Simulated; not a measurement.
## Stability checks on a candidate for Ca3SnO

It was relaxed at this level from a cell as deposited in COD.

All numbers below come from DFT PBE, scalar-relativistic, plane waves, PAW. Settings of the last relaxation (5-atom cell): 420 eV, 8×8×8 k points, Gaussian smearing of 0.10 eV, no spin polarisation.

```cif
data_structure
_symmetry_space_group_name_H-M 'P 1'
_symmetry_Int_Tables_number 1
_cell_length_a 4.8437
_cell_length_b 4.8437
_cell_length_c 4.8437
_cell_angle_alpha 90.000
_cell_angle_beta 90.000
_cell_angle_gamma 90.000
_cell_volume 113.64
loop_
_atom_site_label
_atom_site_type_symbol
_atom_site_fract_x
_atom_site_fract_y
_atom_site_fract_z
_atom_site_occupancy
Ca1 Ca 0.00000 0.50000 0.50000 1
Ca2 Ca 0.50000 0.00000 0.50000 1
Ca3 Ca 0.50000 0.50000 0.00000 1
Sn1 Sn 0.00000 0.00000 0.00000 1
O1 O 0.50000 0.50000 0.50000 1
```

The zero of energy is the elements' standard structures at the same level (O₂ as a molecule); no fitted shifts are applied. The references include grey tin.

Task: These tests were run: energy against the elements; phonons on a 2×2×2 q mesh. What do they show?

Result:

| test | result |
| --- | --- |
| energy against the elements | −1.62 eV/atom |
| phonons on a 2×2×2 q mesh | no imaginary mode on the mesh |

It fails none of these tests. Competing phases weren't compared here.

The run for the phonons used an 8×8×8 k mesh and Fermi–Dirac smearing of 0.15 eV.

Wall times, where recorded: PBE single point (5 atoms), 1.6 s; PBE cell relaxation (5 atoms), 14 s; PBE phonon run, 8.8 min. They ran on one thread of Intel Xeon 6975P-C (Granite Rapids). Launch command: `dft run input.yaml --threads 1 --pin off --max-ram 2560MiB --backend cpu --events-out ev --progress --plain --runs-dir out`. This isn't a like-for-like benchmark. The hosts were shared, so the times are rough. The program was a development build.
